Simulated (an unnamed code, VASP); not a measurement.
Given: the input of a run of the unnamed code on SiS2.

The input input.yaml:

```yaml
crystal:
  lattice:
    - [-2.816192768, 2.816192768, 4.3940519487]
    - [2.816192768, -2.816192768, 4.3940519487]
    - [2.816192768, 2.816192768, -4.3940519487]
  atoms:
    - { symbol: S, position: [0.65798887, 0.625, 0.53298887] }
    - { symbol: S, position: [0.375, 0.90798887, 0.03298887] }
    - { symbol: S, position: [0.875, 0.34201113, 0.96701113] }
    - { symbol: S, position: [0.09201113, 0.125, 0.46701113] }
    - { symbol: Si, position: [0.0, 0.0, 0.0] }
    - { symbol: Si, position: [0.75, 0.25, 0.5] }
hamiltonian:
  xc: pbe
  pseudopotentials: { kind: paw }
kpoints:
  mp_grid: { grid: [7, 7, 7] }
scf:
  occupations: { method: fermi_dirac, width: 0.05 }
output:
  forces: true
  stress: true
  eigenvalues: true
```

Potentials or basis: unnamed-code PAW.

Run with:

```bash
$ dft run input.yaml --threads 2 --pin off --max-ram 5120MiB --backend cpu --events-out ev --progress --plain --runs-dir out
```

Task: Translate it to VASP 6.6.1. Potentials there: VASP PAW PBE potentials, release 64 (S, Si).

Result: As run (the cutoff follows the program's own potentials):

Contents of INCAR:

```
PREC = Accurate
ENCUT = 520
EDIFF = 1E-7
ISMEAR = -1
SIGMA = 0.05
LREAL = F
LASPH = T
NELM = 80
ALGO = Normal
ISIF = 2
LWAVE = F
LCHARG = F
GGA = PE
NBANDS = 25
```

File KPOINTS:

```
regular mesh
0
Gamma
  7 7 7
```

File POSCAR:

```
SiS2
1.0
   -2.8161927680      2.8161927680      4.3940519487
    2.8161927680     -2.8161927680      4.3940519487
    2.8161927680      2.8161927680     -4.3940519487
S Si
4 2
Direct
    0.6579888700      0.6250000000      0.5329888700
    0.3750000000      0.9079888700      0.0329888700
    0.8750000000      0.3420111300      0.9670111300
    0.0920111300      0.1250000000      0.4670111300
    0.0000000000      0.0000000000      0.0000000000
    0.7500000000      0.2500000000      0.5000000000
```

Potentials or basis: VASP PAW PBE potentials, release 64 (S, Si).

Launch:

```bash
$ cat potpaw_PBE.64/S/POTCAR potpaw_PBE.64/Si/POTCAR > POTCAR
$ mpirun -np 1 vasp_std > vasp.out
```

Both were run:

|  | VASP | unnamed code | unnamed code less VASP |
| --- | --- | --- | --- |
| gap on the k mesh at the Fermi level (eV) | 3.29 | 3.27 | -0.024 |
| least direct gap on the mesh (eV) | 3.35 | 3.32 | -0.024 |
| pressure (GPa) | -1.1 | -0.8 | +0.22 |
| largest component of the traceless stress (GPa) | 0.19 | 0.14 | -0.053 |
| rms of the force components (eV/Å) | 0.092 | 0.078 | -0.0144 |

Atom by atom the forces differ by 0.014 eV/Å (rms over components).

Caveats: an odd mesh through Γ misses points on the zone boundary, where band edges often lie (VASP); odd divisions of the mesh miss points on the zone boundary, where band edges often lie, so the gap on the mesh can be too wide (unnamed code).

Cost of the runs:

|  | unnamed code | VASP |
| --- | --- | --- |
| wall time | 5.5 s | not given |
| run on | 2 threads | 1 core |
| processor | Arm Neoverse V1 | AMD EPYC 9R45 (Zen 5) |
| launch command | `dft run input.yaml --threads 2 --pin off --max-ram 5120MiB --backend cpu --events-out ev --progress --plain --runs-dir out` | `mpirun -np 1 vasp_std > vasp.out` |

Each time is that of a single run on a shared host, so it is rough. A run may also have computed things that aren't shown. The unnamed code was a development build.
